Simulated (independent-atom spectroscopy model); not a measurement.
# Fe₂GeO₄: neutron scattering length density

Material: Fe₂GeO₄, density 5.54 g/cm³ (from a cell in the Crystallography Open Database). Computed from tabulated neutron scattering lengths and cross sections; absorption goes as the wavelength, and magnetic scattering is left out.

Wavelength 2.36 Å.

```
Scattering length density                                : 6.76 × 10⁻⁶ Å⁻²
Critical q                                               : 0.0184 Å⁻¹
Absorption coefficient                                   : 0.129 cm⁻¹
Incoherent coefficient                                   : 0.0132 cm⁻¹
N × coherent cross section (no crystal structure)        : 0.642 cm⁻¹
1/e length, absorption and incoherent                    : 70.3 mm
X-ray scattering length density at Cu Kα (rₑNΣf₁, Henke) : 42.7 × 10⁻⁶ Å⁻²
```
